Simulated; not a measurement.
Write the native input for the program that does the following.

```yaml
Task: relaxation of cell and atoms
Functional: PBEsol
Potentials_or_basis: all-electron LAPW, scalar-relativistic
Basis_error_allowed: 0.001 eV/atom
k_mesh: 11 × 11 × 11
Occupations: fermi-dirac, width 0.05 eV
Spin: no spin polarisation
Target_pressure: 20 GPa
```

Crystal: IrPt.

```
CELL_PARAMETERS angstrom
1.39242 0.80392 4.49970
-1.39242 0.80392 4.49970
0.00000 -1.60783 4.49970
ATOMIC_POSITIONS crystal
Pt 0.50000 0.50000 0.50000
Ir 0.00000 0.00000 0.00000
```

The cell comes from a database or a generator and needn't be the stable form of this composition.

One way to write it, as run:

input.yaml

```yaml
crystal:
  lattice:
    - [1.3924249017, 0.8039168918, 4.4996969227]
    - [-1.3924249017, 0.8039168918, 4.4996969227]
    - [0.0, -1.6078337837, 4.4996969227]
  atoms:
    - { symbol: Pt, position: [0.5, 0.5, 0.5] }
    - { symbol: Ir, position: [0.0, 0.0, 0.0] }
kpoints:
  mp_grid: { grid: [11, 11, 11] }
scf:
  occupations: { method: fermi_dirac, width: 0.05 }
hamiltonian:
  xc: pbesol
  pseudopotentials: { kind: all_electron, lapw: { basis_error: 0.001 } }
output:
  forces: true
  stress: true
relax:
  f_tol: 0.01
  max_steps: 60
  cell: { p_target: 20 }
```

Potentials or basis: all-electron LAPW, scalar-relativistic.

Run with:

```bash
$ dft run input.yaml --threads 1 --pin off --max-ram 3072MiB --backend cpu --events-out ev --progress --plain --runs-dir out
```

It gave:

- Relaxed volume: 13.79 Å³/atom
- Relaxed cell: a = 4.649 Å, b = 4.649 Å, c = 4.649 Å, α = 33.72°, β = 33.72°, γ = 33.72°
- Space group after relaxing (to 0.05 Å): R-3m (No. 166)
- Energy change on relaxing (the enthalpy is what falls): +21.4 meV/atom
- Ionic steps: 7
- Pressure after relaxing: 20.0 GPa

Wall time 13 min on 1 thread of Intel(R) Xeon(R) Processor @ 2.50GHz (Skylake/Cascade Lake), on a shared host, peak memory 0.81 GiB.
